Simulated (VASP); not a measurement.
# ScAl (Pm-3m) in VASP: a series of runs

Aim: see how the results for ScAl move with the level of theory and the settings. Levels: LDA, PBE, PBEsol. Tasks: relaxation of cell and atoms.

All numbers are computed with VASP 6.6.1; they aren't measurements. Logs are shortened: lines on timing, memory, paths and dates and some standing lists are left out, and cuts for length are marked.

## Step 1: The structure

It takes space group Pm-3m (No. 221, cubic). Conventional cell: a = 3.370 Å, b = 3.370 Å, c = 3.370 Å, α = 90.00°, β = 90.00°, γ = 90.00°. Around Sc (site symmetry m-3m) lie 8 Al at 2.92 Å. Al (site symmetry m-3m) has 8 Sc at 2.92 Å as nearest neighbours.

The cell comes from a database or a generator and needn't be the stable form of this composition.

## Step 2: Relaxation of cell and atoms, LDA

Contents of INCAR:

```
SYSTEM = ScAl
PREC = Accurate
ENCUT = 600
EDIFF = 1E-7
ISMEAR = -1
SIGMA = 0.05
LREAL = .FALSE.
LASPH = .TRUE.
NELM = 60
ALGO = Normal
ISIF = 3
LWAVE = .FALSE.
LCHARG = .FALSE.
GGA = CA
IBRION = 2
NSW = 60
EDIFFG = -0.02
```

Contents of KPOINTS:

```
regular mesh
0
G
  8 8 8
  0 0 0
```

Contents of POSCAR:

```
ScAl
1.0
    3.3703489700      0.0000000000      0.0000000000
    0.0000000000      3.3703489700      0.0000000000
    0.0000000000      0.0000000000      3.3703489700
Sc Al
1 1
Direct
    0.5000000000      0.5000000000      0.5000000000
    0.0000000000      0.0000000000      0.0000000000
```

Potentials or basis: VASP PAW LDA potentials, release 64 (Sc_sv, Al).

Command:

```
$ cat potpaw_LDA.64/Sc_sv/POTCAR potpaw_LDA.64/Al/POTCAR > POTCAR
$ mpirun -np 1 vasp_std > vasp.out
```

OUTCAR:

```text
SYSTEM = ScAl
   PREC = Accurate
   ENCUT = 600
   EDIFF = 1E-7
   ISMEAR = -1
   LREAL = .FALSE.
   LASPH = .TRUE.
   NELM = 60
   ISIF = 3
   GGA = CA
   IBRION = 2
   NSW = 60
   EDIFFG = -0.02

 ion  position               nearest neighbor table
   1  0.500  0.500  0.500-   2 2.92   2 2.92   2 2.92   2 2.92   2 2.92   2 2.92   2 2.92   2 2.92

   2  0.000  0.000  0.000-   1 2.92   1 2.92   1 2.92   1 2.92   1 2.92   1 2.92   1 2.92   1 2.92

  LATTYP: Found a simple cubic cell.
 ALAT       =     3.3703489700

  Lattice vectors:

 A1 = (   3.3703489700,   0.0000000000,   0.0000000000)
 A2 = (   0.0000000000,   3.3703489700,   0.0000000000)
 A3 = (   0.0000000000,   0.0000000000,   3.3703489700)

Analysis of symmetry for initial positions (statically):
=====================================================================
 Subroutine PRICEL returns:
 Original cell was already a primitive cell.

 Routine SETGRP: Setting up the symmetry group for a
 simple cubic supercell.

 Subroutine GETGRP returns: Found 48 space group operations
 (whereof 48 operations were pure point group operations)
 out of a pool of 48 trial point group operations.

The static configuration has the point symmetry O_h .

Analysis of symmetry for dynamics (positions and initial velocities):
=====================================================================
 Subroutine PRICEL returns:
 Original cell was already a primitive cell.

 Routine SETGRP: Setting up the symmetry group for a
 simple cubic supercell.

 Subroutine GETGRP returns: Found 48 space group operations
 (whereof 48 operations were pure point group operations)
 out of a pool of 48 trial point group operations.

The dynamic configuration has the point symmetry O_h .

 Subroutine INISYM returns: Found 48 space group operations
 (whereof 48 operations are pure point group operations),
 and found     1 'primitive' translations

----------------------------------------------------------------------------------------

                                     Primitive cell

  volume of cell :      38.2846

  direct lattice vectors                    reciprocal lattice vectors
     3.370348970  0.000000000  0.000000000     0.296705181  0.000000000  0.000000000
     0.000000000  3.370348970  0.000000000     0.000000000  0.296705181  0.000000000
[... 105 lines left out ...]
     AMIX_MAG =   1.60;   BMIX_MAG =  1.00
  volume/ion in A,a.u.               =      19.14       129.18
  Fermi-wavevector in a.u.,A,eV,Ry     =   1.170692  2.212287 18.647052  1.370520
  Thomas-Fermi vector in A             =   2.307147
   LORBIT       =      0    0 simple, 1 ext, 2 COOP (PROOUT), +10 PAW based schemes
   GGA     = CA    functional components
   LHFCALC =     F    Hartree Fock is set to
   AEXX    =    0.0000 exact exchange contribution
   IVDW    =     0    specifies the selected vdW correction
   LEPSILON=     F    determine dielectric tensor
   LRPA    =     F    only Hartree local field effects (RPA)
 conjugate gradient relaxation of ions
 non-spin polarized calculation
  energy-cutoff  :      600.00
  volume of cell :       38.28
 maximum number of plane-waves:      1328
 NGX is ok and might be reduce to    28
   NGX = 13   NGY = 13   NGZ = 13

--------------------------------------- Ionic step        1  -------------------------------------------

 number of electron      14.0000002 magnetization

 Free energy of the ion-electron system (eV)
  ---------------------------------------------------
  ext. energy  EPLUGINS =         0.00000000
  ---------------------------------------------------
  free energy    TOTEN  =       -11.86356699 eV

  energy without entropy =      -11.85425194  energy(sigma->0) =      -11.85890946

------------------------ aborting loop because EDIFF is reached ----------------------------------------

  FORCE on cell =-STRESS in cart. coord.  units (eV):
  Direction    XX          YY          ZZ          XY          YZ          ZX
  --------------------------------------------------------------------------------------
  -------------------------------------------------------------------------------------
  Total       -1.0067312     -1.0067312     -1.0067312     -0.0000000      0.0000000     -0.0000000
  in kB      -42.1307788    -42.1307788    -42.1307788     -0.0000000      0.0000000     -0.0000000
  external PRESSURE =     -42.1307788 kB  Pullay stress =       0.0000000 kB
[... 59 lines left out ...]
--------------------------------------- Ionic step        3  -------------------------------------------

 number of electron      14.0000003 magnetization

 Free energy of the ion-electron system (eV)
  ---------------------------------------------------
  ext. energy  EPLUGINS =         0.00000000
  ---------------------------------------------------
  free energy    TOTEN  =       -11.89104353 eV

  energy without entropy =      -11.88281483  energy(sigma->0) =      -11.88692918

 E-fermi :   6.2429     XC(G=0): -10.7538

 val. band max:        6.2148083290   @ k =   0.5000   0.1250   0.1250
 cond. band min:       6.2953178181   @ k =   0.5000   0.3750   0.1250
 fundamental gap:      0.0805094891
 Fermi energy:         6.2428503645

 k-point     1 :       0.0000    0.0000    0.0000
  band No.  band energies     occupation
      1     -42.4353      2.00000
      2     -21.3608      2.00000
      3     -21.3608      2.00000
      4     -21.3608      2.00000
      5      -2.3595      2.00000
      6       5.4899      2.00000
      7       5.4899      2.00000
      8       9.0672      0.00000
      9       9.0672      0.00000
     10       9.0672      0.00000
     11      10.2254      0.00000
[... 309 lines left out ...]
 k-point    24 :       0.5000    0.3750    0.1250
  band No.  band energies     occupation
      1     -42.3961      2.00000
      2     -21.5525      2.00000
      3     -21.5172      2.00000
      4     -21.3534      2.00000
      5       1.4245      2.00000
      6       3.6764      2.00000
      7       4.6564      2.00000
      8       6.2953      0.51870
      9       7.8564      0.00000
     10       7.9798      0.00000
     11      10.1878      0.00000

 [... further k-points ...]

------------------------ aborting loop because EDIFF is reached ----------------------------------------

  FORCE on cell =-STRESS in cart. coord.  units (eV):
  Direction    XX          YY          ZZ          XY          YZ          ZX
  --------------------------------------------------------------------------------------
  -------------------------------------------------------------------------------------
  Total        0.0025928      0.0025928      0.0025928      0.0000000     -0.0000000     -0.0000000
  in kB        0.1144864      0.1144864      0.1144864      0.0000000     -0.0000000     -0.0000000
  external PRESSURE =       0.1144864 kB  Pullay stress =       0.0000000 kB
[... 17 lines left out ...]
  FREE ENERGIE OF THE ION-ELECTRON SYSTEM (eV)
  ---------------------------------------------------
  free  energy   TOTEN  =       -11.8910435293 eV

  energy  without entropy=      -11.8828148279  energy(sigma->0) =      -11.88692918

 reached required accuracy - stopping structural energy minimisation
```

It took 30 s on 1 thread of Intel Xeon Platinum 8488C (Sapphire Rapids), shared host; peak memory 0.16 GiB.

Results:

```yaml
Free_energy: -11.8910 eV
Relaxed_volume: 18.14 Å³/atom
Relaxed_cell: a = 3.311 Å, b = 3.311 Å, c = 3.311 Å, α = 90.00°, β = 90.00°, γ = 90.00°
Space_group_after_relaxing_to_0.05_Å: Pm-3m (No. 221)
Energy_gained_by_relaxing: 13.7 meV/atom
Ionic_steps: 3
Pressure_after_relaxing: 0.0 GPa
Band_gap_on_the_k_mesh: none (metal or under the smearing width)
```

The path:
| step | energy change (eV) | largest force (eV/Å) | pressure (GPa) | volume (Å³) |
| --- | --- | --- | --- | --- |
| 1 | 0.0000 | 0.0000 | -4.21 | 38.28 |
| 2 | -0.0234 | 0.0000 | 1.84 | 35.56 |
| 3 | -0.0275 | 0.0000 | 0.01 | 36.29 |

Final structure:
```xyz
2
Lattice="3.3106 0.0000 0.0000 0.0000 3.3106 0.0000 0.0000 0.0000 3.3106" Properties=species:S:1:pos:R:3 pbc="T T T"
Sc    1.6553    1.6553    1.6553
Al    0.0000    0.0000    0.0000
```

## Step 3: Relaxation of cell and atoms, PBE

INCAR: that of step 2 with these lines changed.

```diff
@@ -13,3 +13,3 @@
 LCHARG = .FALSE.
-GGA = CA
+GGA = PE
 IBRION = 2
```

KPOINTS is that of step 2.

POSCAR is that of step 2.

Potentials or basis: VASP PAW PBE potentials, release 64 (Sc_sv, Al).

Command:

```
$ cat potpaw_PBE.64/Sc_sv/POTCAR potpaw_PBE.64/Al/POTCAR > POTCAR
$ mpirun -np 1 vasp_std > vasp.out
```

OUTCAR:

```text
SYSTEM = ScAl
   PREC = Accurate
   ENCUT = 600
   EDIFF = 1E-7
   ISMEAR = -1
   LREAL = .FALSE.
   LASPH = .TRUE.
   NELM = 60
   ISIF = 3
   GGA = PE
   IBRION = 2
   NSW = 60
   EDIFFG = -0.02

 ion  position               nearest neighbor table
   1  0.500  0.500  0.500-   2 2.92   2 2.92   2 2.92   2 2.92   2 2.92   2 2.92   2 2.92   2 2.92

   2  0.000  0.000  0.000-   1 2.92   1 2.92   1 2.92   1 2.92   1 2.92   1 2.92   1 2.92   1 2.92

  LATTYP: Found a simple cubic cell.
 ALAT       =     3.3703489700

  Lattice vectors:

 A1 = (   3.3703489700,   0.0000000000,   0.0000000000)
 A2 = (   0.0000000000,   3.3703489700,   0.0000000000)
 A3 = (   0.0000000000,   0.0000000000,   3.3703489700)

Analysis of symmetry for initial positions (statically):
=====================================================================
 Subroutine PRICEL returns:
 Original cell was already a primitive cell.

 Routine SETGRP: Setting up the symmetry group for a
 simple cubic supercell.

 Subroutine GETGRP returns: Found 48 space group operations
 (whereof 48 operations were pure point group operations)
 out of a pool of 48 trial point group operations.

The static configuration has the point symmetry O_h .

Analysis of symmetry for dynamics (positions and initial velocities):
=====================================================================
[... 233 lines left out ...]

 Free energy of the ion-electron system (eV)
  ---------------------------------------------------
  ext. energy  EPLUGINS =         0.00000000
  ---------------------------------------------------
  free energy    TOTEN  =       -10.88989488 eV

  energy without entropy =      -10.88048725  energy(sigma->0) =      -10.88519106

 E-fermi :   6.0012     XC(G=0): -10.2752

 val. band max:        5.9927138002   @ k =   0.5000   0.1250   0.1250
 cond. band min:       6.0277967651   @ k =   0.5000   0.3750   0.1250
 fundamental gap:      0.0350829649
 Fermi energy:         6.0011777195

 k-point     1 :       0.0000    0.0000    0.0000
  band No.  band energies     occupation
      1     -43.4796      2.00000
      2     -22.0647      2.00000
      3     -22.0647      2.00000
      4     -22.0647      2.00000
      5      -2.4484      2.00000
      6       5.3435      2.00000
      7       5.3435      2.00000
      8       8.6796      0.00000
      9       8.6796      0.00000
     10       8.6796      0.00000
     11       9.6809      0.00000
[... 309 lines left out ...]
 k-point    24 :       0.5000    0.3750    0.1250
  band No.  band energies     occupation
      1     -43.4520      2.00000
      2     -22.2118      2.00000
      3     -22.1848      2.00000
      4     -22.0594      2.00000
      5       1.2441      2.00000
      6       3.4026      2.00000
      7       4.3909      2.00000
      8       6.0278      0.73992
      9       7.5260      0.00000
     10       7.6608      0.00000
     11       9.6788      0.00000

 [... further k-points ...]

------------------------ aborting loop because EDIFF is reached ----------------------------------------

  FORCE on cell =-STRESS in cart. coord.  units (eV):
  Direction    XX          YY          ZZ          XY          YZ          ZX
  --------------------------------------------------------------------------------------
  -------------------------------------------------------------------------------------
  Total        0.0004688      0.0004688      0.0004688     -0.0000000     -0.0000000      0.0000000
  in kB        0.0194472      0.0194472      0.0194472     -0.0000000     -0.0000000      0.0000000
  external PRESSURE =       0.0194472 kB  Pullay stress =       0.0000000 kB
[... 17 lines left out ...]
  FREE ENERGIE OF THE ION-ELECTRON SYSTEM (eV)
  ---------------------------------------------------
  free  energy   TOTEN  =       -10.8898948817 eV

  energy  without entropy=      -10.8804872457  energy(sigma->0) =      -10.88519106

 reached required accuracy - stopping structural energy minimisation
```

Wall time 31 s (1 thread of Intel Xeon Platinum 8488C (Sapphire Rapids), shared host); peak memory 0.17 GiB.

What came out:

* Free energy: -10.8899 eV
* Relaxed volume: 19.31 Å³/atom
* Relaxed cell: a = 3.380 Å, b = 3.380 Å, c = 3.380 Å, α = 90.00°, β = 90.00°, γ = 90.00°
* Space group after relaxing (to 0.05 Å): Pm-3m (No. 221)
* Energy gained by relaxing: 0.4 meV/atom
* Ionic steps: 3
* Pressure after relaxing: 0.0 GPa
* Band gap on the k mesh: none (metal or under the smearing width)

Step by step:
```tsv
step	energy change (eV)	largest force (eV/Å)	pressure (GPa)	volume (Å³)
1	0.0000	0.0000	0.70	38.28
2	-0.0006	0.0000	-0.24	38.75
3	-0.0007	0.0000	0.00	38.63
```

Final structure:
```
CELL_PARAMETERS angstrom
3.38034 0.00000 0.00000
0.00000 3.38034 0.00000
0.00000 0.00000 3.38034
ATOMIC_POSITIONS crystal
Sc 0.50000 0.50000 0.50000
Al 0.00000 0.00000 0.00000
```

## Step 4: Relaxation of cell and atoms, PBEsol

INCAR: that of step 3 with these lines changed.

```diff
@@ -13,3 +13,3 @@
 LCHARG = .FALSE.
-GGA = PE
+GGA = PS
 IBRION = 2
```

KPOINTS is that of step 3.

POSCAR is that of step 3.

Command:

```
$ cat potpaw_PBE.64/Sc_sv/POTCAR potpaw_PBE.64/Al/POTCAR > POTCAR
$ mpirun -np 1 vasp_std > vasp.out
```

It took 28 s on 1 thread of Intel Xeon Platinum 8488C (Sapphire Rapids), shared host; peak memory 0.17 GiB.

Results (log left out):

```
Free energy                            : -11.6250 eV
Relaxed volume                         : 18.75 Å³/atom
Relaxed cell                           : a = 3.347 Å, b = 3.347 Å, c = 3.347 Å, α = 90.00°, β = 90.00°, γ = 90.00°
Space group after relaxing (to 0.05 Å) : Pm-3m (No. 221)
Energy gained by relaxing              : 2.0 meV/atom
Ionic steps                            : 3
Pressure after relaxing                : 0.0 GPa
Band gap on the k mesh                 : none (metal or under the smearing width)
```

Step by step:
| step | energy change (eV) | largest force (eV/Å) | pressure (GPa) | volume (Å³) |
| --- | --- | --- | --- | --- |
| 1 | 0.0000 | 0.0000 | -1.63 | 38.28 |
| 2 | -0.0035 | 0.0000 | 0.64 | 37.22 |
| 3 | -0.0041 | 0.0000 | 0.00 | 37.50 |

Final structure:
```yaml
crystal:
  lattice:
    - [3.34720, 0.00000, 0.00000]
    - [0.00000, 3.34720, 0.00000]
    - [0.00000, 0.00000, 3.34720]
  atoms:
    - { symbol: Sc, position: [0.50000, 0.50000, 0.50000] }
    - { symbol: Al, position: [0.00000, 0.00000, 0.00000] }
```

Levels at points of the mesh, in eV from the Fermi level:
```csv
k point,band 3,band 4,band 5,band 6,band 7,band 8,band 9,band 10,band 11
"(0.00, 0.00, 0.00)",-27.83,-27.83,-8.54,-0.70,-0.70,2.78,2.78,2.78,3.83
"(0.50, 0.00, 0.00)",-27.82,-27.82,-5.68,-4.61,0.26,0.80,0.80,3.02,3.92
"(0.50, 0.50, 0.00)",-28.00,-27.80,-4.75,-1.85,-1.85,-0.85,1.56,1.56,3.80
"(0.50, 0.50, 0.50)",-27.97,-27.97,-2.60,-2.60,-2.60,-0.35,2.96,2.96,2.96
```

Caveat: the PAW data sets were made with another functional, which shifts forces and pressure a little.

## Step 5: Summary

```tsv
level	potentials or basis	gap on the mesh (eV)	pressure (GPa)	relaxed volume (Å³/atom)
LDA	VASP PAW LDA potentials, release 64 (Sc_sv, Al)	none	0.0	18.14
PBE	VASP PAW PBE potentials, release 64 (Sc_sv, Al)	none	0.0	19.31
PBEsol	VASP PAW PBE potentials, release 64 (Sc_sv, Al)	none	0.0	18.75
```

Alike in all rows: task relaxation of cell and atoms; no spin polarisation; cell relaxed; k mesh 8 × 8 × 8; cutoff (eV) 600; smearing fermi-dirac 0.05 eV.

Caveats: the PAW data sets were made with another functional, which shifts forces and pressure a little (some runs).

Total energies depend on the potentials used, so only differences within one code and one set of settings carry meaning.
